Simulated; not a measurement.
A 5-atom cell of CsGeI3 from a published structure, relaxed with r2SCAN: 4 runs in a plane-wave code, each a calculation of independent-particle optics. It is trigonal, R3m (No. 160); a = 8.458 Å, c = 10.968 Å in the conventional setting, 45.30 Å³ an atom. Around Cs lie 12 I at 4.23–4.45 Å; around Ge lie 6 I at 2.74–3.40 Å; around I lie 2 Ge at 2.74–3.40 Å and 4 Cs at 4.23–4.45 Å. Computed at 0 K without zero-point motion; spin polarisation is off.

```
Cs Ge I
1.0
     4.22904    2.44164    3.65593
    -4.22904    2.44164    3.65593
     0.00000   -4.88327    3.65593
Cs Ge I
1 1 3
Cartesian
  0.0000 0.0000 0.1168
  0.0000 0.0000 5.9915
  -2.0735 1.1972 7.3305
  0.0000 -2.3943 7.3305
  2.0735 1.1972 7.3305
```

On meshes this coarse, single peaks can be features of the mesh. No local fields, no excitons; the zone sum runs over the cells of the mesh, and ε∞ includes the bands left out of the spectrum. Up to four peaks are listed, those above 15 % of the tallest and inside the complete range; the four can differ from row to row. Rows marked drawn have settings drawn at random (some not listed).

```tsv
functional	k mesh	broadening (eV)	scissors (eV)	range (eV)	settings	direct gap on the mesh before scissors (eV)	ε∞ xx	ε∞ yy	ε∞ zz	complete up to (eV)	tallest peaks of mean ε₂ (eV)
PBE	4×4×4	0.1	0.00	0–12	chosen	1.08	6.59	6.59	6.31	12.0	2.85 5.60 6.15 6.90
r2SCAN	4×4×4	0.1	0.00	0–12	chosen	1.25	5.83	5.83	5.60	12.0	3.15 6.75 7.25 7.55
PBE	4×4×4	0.1	0.56 (to HSE06)	0–12	chosen	1.08	5.86	5.86	5.59	12.0	3.40 6.15 6.70 7.45
LDA	2×2×2	0.03	0.60	0–6	drawn	1.01	6.16	6.16	5.86	6.0	3.40 4.20 4.80
```

Spin-orbit coupling is left out, which matters wherever the heavy atoms make up the band edges.

Run times: 4 timed runs behind this (inputs of 5 atoms) took 59 s to 2.7 min of wall time each, on 2 threads of AMD EPYC 7R13 (Zen 3). Launch command: `dft run input.yaml --threads 2 --pin off --max-ram 29491MiB --backend cpu --events-out ev --progress --plain --runs-dir out`. The hosts were shared with other jobs. The program was a development build.
